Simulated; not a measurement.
CdTe: energy above lowest point and pressure against volume scale

Results calculated with an electronic-structure code, not measured. Free energy against uniform scaling of the volume at fixed shape and fractions; periodic cell, basis, potentials, k mesh and filling as listed.

The cell before it is scaled or strained (space group P6_3mc, No. 186):
```
cell vectors (Å)
   4.6333     0.0000     0.0000
  -2.3166     4.0125     0.0000
   0.0000     0.0000     7.6024
atoms (fractions of the cell vectors)
Cd  0.33333  0.66667  0.00036
Cd  0.66667  0.33333  0.50036
Te  0.33333  0.66667  0.37464
Te  0.66667  0.33333  0.87464
```

Settings of every row: functional PBEsol; dispersion none; potentials PAW; wave cutoff 470 eV; density cutoff 1880 eV; k mesh 6x6x4; k shift 0x0x0; occupations fixed; smearing width 0 eV; spin none.

Limits: coarse k mesh, up to 40 meV an atom off; no spin-orbit coupling, which can matter with elements this heavy; the cell comes from a prototype or a list of computed structures and needn't be the stable phase.

| row | volume scale | V (Å³/atom) | energy above lowest point (meV/atom) | pressure (GPa) |
| --- | --- | --- | --- | --- |
| 1 | 0.92 | 32.508 | 11.4 | 2.33 |
| 2 | 0.9467 | 33.451 | 1.9 | 0.94 |
| 3 | 0.9733 | 34.391 | 0 | -0.25 |
| 4 | 1 | 35.334 | ? | ? |
| 5 | 1.0267 | 36.278 | 14.5 | -2.12 |
| 6 | 1.0533 | 37.218 | 29.3 | -2.86 |
| 7 | 1.08 | 38.161 | 47.9 | -3.48 |

Question: what energy above lowest point and pressure should row 4 give?

Worked fit of energy above lowest point. Take u = (V_r/V)^(2/3) − 1 with V_r = 35.334 Å³ an atom, which is twice the finite (Eulerian) strain; such expansions in the strain, on which the Birch-Murnaghan equation of state is built, carry the rest volume and the bulk modulus. The shown rows have u = 0.05715, 0.03718, 0.0182, -0.01742, -0.03404, -0.05002. Least squares give energy above lowest point = 4.52 − 417.6 × u + 9194 × u² + 3878 × u³ meV/atom; a parabola predicts inner rows, each left out in turn, worse (root mean square 0.2 against 0.098 meV/atom). The rows lie off it by 0.0, 0.0, 0.0, -0.1, 0.1, 0.0. Its lowest point lies at u = 0.0224, or V = 34.18 Å³ an atom, and the curvature there gives the bulk modulus at fixed shape and fractions, B = (4/9)(1 + u)² E″(u)/V = 41.2 GPa. Letting shape and atoms relax would as a rule lower it, by much in layered, chain or molecular crystals. The withheld row has u = 0, so the fit gives 4.52 − 417.6 × (0) + 9194 × (0)² + 3878 × (0)³ = 4.5 meV/atom.

The calculation gave 4.5 meV/atom. The fit meets it to the printed digit.

Worked fit of pressure. Take u = (V_r/V)^(2/3) − 1 with V_r = 35.334 Å³ an atom, which is twice the finite (Eulerian) strain; such expansions in the strain, on which the Birch-Murnaghan equation of state is built, carry the rest volume and the bulk modulus. The shown rows have u = 0.05715, 0.03718, 0.0182, -0.01742, -0.03404, -0.05002. Least squares give pressure = −1.262 + 52.89 × u + 172.8 × u² GPa; a straight line predicts inner rows, each left out in turn, worse (root mean square 0.18 against 0.012 GPa). The rows lie off it by 0.00, 0.00, -0.01, 0.01, 0.00, 0.00. The pressure vanishes at u = 0.0222, or V = 34.19 Å³ an atom, and there the bulk modulus at fixed shape and fractions is B = −V dP/dV = (2/3)(1 + u) dP/du = 41.3 GPa. Letting shape and atoms relax would as a rule lower it, by much in layered, chain or molecular crystals. The withheld row has u = 0, so the fit gives −1.262 + 52.89 × (0) + 172.8 × (0)² = -1.26 GPa.

The calculation gave -1.26 GPa. The fit meets it to the printed digit.

Time and hardware: 7 timed runs behind this (inputs of 4 atoms) took 9 to 11 s of wall time each (median 10 s), on one thread of Arm Neoverse V1. The hosts were shared with other jobs. The program was a development build.
